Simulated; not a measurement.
A 6-atom cell of BiF₅ started from a crystallographic database was relaxed with 3 functionals in a plane-wave code, cell and atoms free, the symmetry of the start kept (meshes: PBE-D3(BJ) 6×6×6, r2SCAN+rVV10 6×6×6, PBE-D4 6×6×6). No spin polarisation and no zero-point or thermal motion.

The PBE-D3(BJ) result:
Space group I4/m (No. 87). a = 6.670 Å, b = 6.670 Å, c = 4.336 Å, α = 90.00°, β = 90.00°, γ = 90.00°
```tsv
atom	site	symmetry	x	y	z
Bi	2a	4/m..	0.0000	0.0000	0.0000
F	8h	m..	0.7843	0.4090	0.5000
F	2b	4/m..	0.0000	0.0000	0.5000
```

It is tetragonal, I4/m (No. 87); conventional cell a = 6.670 Å, c = 4.336 Å, 16.07 Å³ an atom. Bi is surrounded by 6 F at 1.99–2.17 Å; F is surrounded by 1 Bi at 1.99 Å; F is surrounded by 2 Bi at 2.17 Å.

Task: Order the functionals by the relaxed volume, smallest first.
A. r2SCAN+rVV10
B. PBE-D4
C. PBE-D3(BJ)

Result: A (14.03 Å³/atom), B (15.83 Å³/atom), C (16.07 Å³/atom).

Task: What lattice does PBE-D4 give?

Result: a = 6.622 Å, c = 4.333 Å; the volume differs by -1.5 % from PBE-D3(BJ)'s. Bi has 6 F at 1.99–2.17 Å; F has 1 Bi at 1.99 Å; F has 2 Bi at 2.17 Å.

Task: What lattice does r2SCAN+rVV10 give?

Result: a = 6.287 Å, c = 4.259 Å; the volume differs by -12.7 % from PBE-D3(BJ)'s. Around Bi lie 6 F at 1.97–2.13 Å; around F lie 1 Bi at 1.97 Å; around F lie 2 Bi at 2.13 Å.

Wall times with 6 atoms in the input: PBE band structure, 6.1 s; PBE-D4 relaxation, 13 s; PBE-D3(BJ) relaxation, 23 s; r2SCAN+rVV10 relaxation, 54 s. They ran on 2 threads of AMD EPYC 7R13 (Zen 3). Launch command: `dft run input.yaml --threads 2 --pin off --max-ram 20275MiB --backend cpu --events-out ev --progress --plain --runs-dir out`. Each time covers all that its run computed. The hosts were shared, and the program was a development build.
